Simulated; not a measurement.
# Bi2Pd (I4/mmm) under several functionals

**The experiment to reproduce.**

“Low-temperature thermal expansion of the topological material candidates \beta-PtBi2 and \beta-Bi2Pd”, 2022, arxiv:2204.02327 reports, for a bulk crystal of Bi2Pd: lattice constant a 3.369 ± 0.006 Å; lattice constant c 12.98 ± 0.02 Å.

Plane-wave DFT with scalar-relativistic PAW potentials. The same structure was relaxed (cell and atoms, symmetry kept) in separate runs at each level. No spin polarisation.

| level | cutoff (eV) | k mesh | V (Å³/atom) | a (Å) | c (Å) | B0 (GPa) |
| --- | --- | --- | --- | --- | --- | --- |
| LDA | 420 | 18×18×18 | 23.476 | 3.330 | 12.703 | – |
| PBE+D3(BJ) | 420 | 18×18×18 | 24.017 | 3.367 | 12.713 | – |
| PBEsol | 420 | 18×18×18 | 24.083 | 3.360 | 12.800 | 63 |
| r2SCAN | 500 | 18×18×18 | 25.236 | 3.383 | 13.233 | – |

Question: Where does PBE (420 eV, k mesh 18×18×18) fall?

Answer: V (Å³/atom) 25.476, a (Å) 3.416, c (Å) 13.100. Its volume is the largest of the set. The usual order of volumes, LDA < PBEsol < PBE, holds here (23.476, 24.083, 25.476 Å³/atom). As a rule LDA overbinds; PBEsol, built on the gradient expansion of slowly varying densities, lies between LDA and PBE; PBE's stronger gradient term for exchange weakens bonds. Adding D3 to PBE changes the volume by -5.7 %; the term is attractive, so it pulls cells in. In metals the pairwise form ignores screening by the conduction electrons and often pulls in too far. r2SCAN lies 0.9 % under PBE in volume.

For PBE: Measured lattice constant a of Bi2Pd: 3.369 Å (“Low-temperature thermal expansion of the topological material candidates \beta-PtBi2 and \beta-Bi2Pd”, 2022, arxiv:2204.02327). This calculation gives 3.416 Å (+1.4 %). Measured lattice constant c of Bi2Pd: 12.98 Å (“Low-temperature thermal expansion of the topological material candidates \beta-PtBi2 and \beta-Bi2Pd”, 2022, arxiv:2204.02327). This calculation gives 13.100 Å (+0.9 %). 2 values of this kind are on record (12.963 to 12.98 Å); this one was drawn at random, those with a stated uncertainty first. The calculations are for 0 K without zero-point motion, and in metals axial ratios are sensitive to mesh and smearing.

Spin–orbit coupling is left out, which can shift energies with elements as heavy as these.

Wall-clock times with 3 atoms in the input, where recorded: LDA cell relaxation, 3.5 min; PBEsol cell relaxation, 4 min; PBEsol fixed-volume relaxation (4 runs), 3.7 to 4.7 min each; PBE+D3(BJ) cell relaxation, 4.3 min; PBE cell relaxation, 7.2 min; r2SCAN cell relaxation, 41 min. They ran on one thread of various AMD EPYC, Arm Neoverse and Intel Xeon processors (where recorded). Launch command of the longest: `dft run input.yaml --threads 1 --pin off --max-ram 2560MiB --backend cpu --events-out ev --progress --plain --runs-dir out`. This isn't a like-for-like benchmark. Some hosts were shared with other jobs. The program was a development build.
